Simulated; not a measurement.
# Zr3N4 — electric field gradients

The cell is an entry of the Crystallography Open Database (COD).

```cif
data_Zr3N4
_symmetry_space_group_name_H-M 'I-43d'
_symmetry_Int_Tables_number 220
_cell_length_a 6.7400
_cell_length_b 6.7400
_cell_length_c 6.7400
_cell_angle_alpha 90.000
_cell_angle_beta 90.000
_cell_angle_gamma 90.000
loop_
_atom_site_label
_atom_site_type_symbol
_atom_site_symmetry_multiplicity
_atom_site_Wyckoff_symbol
_atom_site_fract_x
_atom_site_fract_y
_atom_site_fract_z
Zr Zr 12 a 0.3750 0.0000 0.2500
N N 16 c 0.0630 0.0630 0.0630
```

One atom of each set is listed; the run and its k-mesh use a cell of 14 atoms with edges of 5.84, 5.84, 5.84 Å.

Level of theory: DFT, PBE, plane waves and PAW (field gradients read without the response of the frozen cores, which leaves them typically 4 to 6 % off), scalar-relativistic, 420 eV cutoff, Γ-centred 6×6×6 k-points, Fermi–Dirac smearing 0.02 eV.

C_Q = eQV_zz/h, which is 24.18 MHz for Q = 1 b and V_zz = 10²¹ V/m²; η = (V_xx − V_yy)/V_zz.

91Zr: I = 5/2, Q = -176.0 mb; ¹⁴N: I = 1, Q = 20.44 mb. Nuclear quadrupole moments: year-2017 set (Pyykkö).

| site | atoms | first shell | V_zz (10²¹ V/m²) | η | C_Q (MHz) |
| --- | --- | --- | --- | --- | --- |
| Zr | 6 | 8 N at 2.19–2.49 Å | 13.90 | 0.00 | -59.2 |
| N | 8 | 6 Zr at 2.19–2.49 Å | 0.91 | 0.00 | 0.449 |

An axis of threefold or higher order runs through Zr and N, so V_zz lies along it and η is zero.

The calculated pressure of 8 GPa (PBE) comes partly from the unrelaxed atoms: it is 4.2 GPa once they are relaxed in the same cell. The largest force is 0.3 eV/Å, so the atoms aren't at the calculated equilibrium and relaxing them would move these values. Without spin–orbit coupling (the program notes it for Zr) the gradients can shift by some per cent, and by up to a factor of two, as the program warns. With a gap of 0.7 eV on this mesh, small gradients can still move by 0.1 × 10²¹ V/m² or more as the k-mesh gets denser.

Run times: of two timed runs behind this (inputs of 14 atoms), the shorter took 10 s of wall time and the longer 28 s, on one thread of AMD EPYC 9R14 (Zen 4). Launch command: `dft run input.yaml --threads 1 --pin off --max-ram 3072MiB --backend cpu --events-out ev --progress --plain --runs-dir out`. The hosts were shared, and the program was a development build.
